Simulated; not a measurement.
## Equilibrium volume of Sn by functional

```
CELL_PARAMETERS angstrom
-2.02919 2.02919 1.66076
2.02919 -2.02919 1.66076
2.02919 2.02919 -1.66076
ATOMIC_POSITIONS crystal
Sn 0.00000 0.00000 0.00000
```

Structure from Materials Project entry mp-55 (possibly hypothetical), not relaxed further.

No spin–orbit coupling, which matters for the heavy atoms here.

All-electron LAPW, scalar-relativistic.

Numerical set-up: a Γ-centred 16×16×16 k mesh, Fermi–Dirac smearing of 0.05 eV, basis error target 1 meV/atom, no spin polarisation.

With PBE, a Birch–Murnaghan fit over five volumes gives V0 = 27.91 Å³/atom, B0 = 47.1 GPa and B0′ = 4.76. At the listed cell (27.35 Å³/atom) the functionals give these pressures:

```json
{"functional": "PBE", "P (GPa)": "0.99"}
{"functional": "LDA", "P (GPa)": "-3.12"}
{"functional": "PBEsol", "P (GPa)": "-1.82"}
{"functional": "r²SCAN", "P (GPa)": "-0.32"}
```

(1) Taking the stiffness at this cell, B = B0 + B0′P = 51.8 GPa, to hold for all functionals, estimate each one's zero-pressure volume for this shape.

(2) A second LDA run at V/V(cell) = 0.96 gives -1.14 GPa. Use both LDA points to improve its estimate.

(3) A second PBEsol run at V/V(cell) = 1.04 gives -3.48 GPa. Use both PBEsol points to improve its estimate.

Answers

(1) Murnaghan's form from the cell, V0 = V (1 − B0′P/B)^(−1/B0′), gives LDA 25.94, PBEsol 26.48, r²SCAN 27.19 Å³/atom, against 27.91 for PBE; in length, LDA -2.4 %, PBEsol -1.7 %, r²SCAN -0.9 % from PBE. Each functional's own stiffness differs, by 20 to 30 % at times, and the shifts of volume are uncertain by as much.

(2) The mean modulus over that step is −ΔP/Δln V = 48 GPa. A Murnaghan curve with the same B0′ through both points has B0 = 59 GPa and V0 = 25.73 Å³/atom, which replaces the first estimate of 25.94.

(3) The mean modulus over that step is −ΔP/Δln V = 42 GPa. A Murnaghan curve with the same B0′ through both points has B0 = 55 GPa and V0 = 26.39 Å³/atom, which replaces the first estimate of 26.48.

Timing: 10 timed runs behind this took 13 to 34 s of wall time each (median 21 s), on one thread (processor not recorded). The program was a development build.
